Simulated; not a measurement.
AlNi:

```
Ni Al
1.0
     1.93869   -1.95319    0.00000
     1.93869    1.95319    0.00000
     0.00000    0.00000    3.09943
Ni Al
1 1
Direct
  0.50000 0.50000 0.50000
  0.00000 0.00000 0.00000
```

The cell comes from a database or a generator and needn't be the stable form of this composition.

Base run:

- Program: an electronic-structure code
- Functional: LDA
- Potentials or basis: all-electron LAPW, scalar-relativistic
- Cutoff: 259 eV
- Density cutoff: 1038 eV
- Basis error allowed: 0.001 eV/atom
- k mesh: 10 × 10 × 9
- Occupations: fermi-dirac, width 0.05 eV
- Spin: collinear spin, ferromagnetic start
- Starting moments: [1.0, 0.0] μB

Its results: pressure -5.1 GPa; net moment 0.00 μB per cell.

The run is repeated on the same cell with these changes: functional from LDA to r2SCAN. What comes out?

Pressure 0.8 GPa; net moment 0.00 μB per cell.

Not every run made on this cell is shown here.

Wall times with 2 atoms in the input: LDA band structure, 11 s; r2SCAN band structure, 19 s. They ran on 2 threads of AMD EPYC 9R45 (Zen 5). This isn't a like-for-like benchmark. The hosts were shared, and the program was a development build.
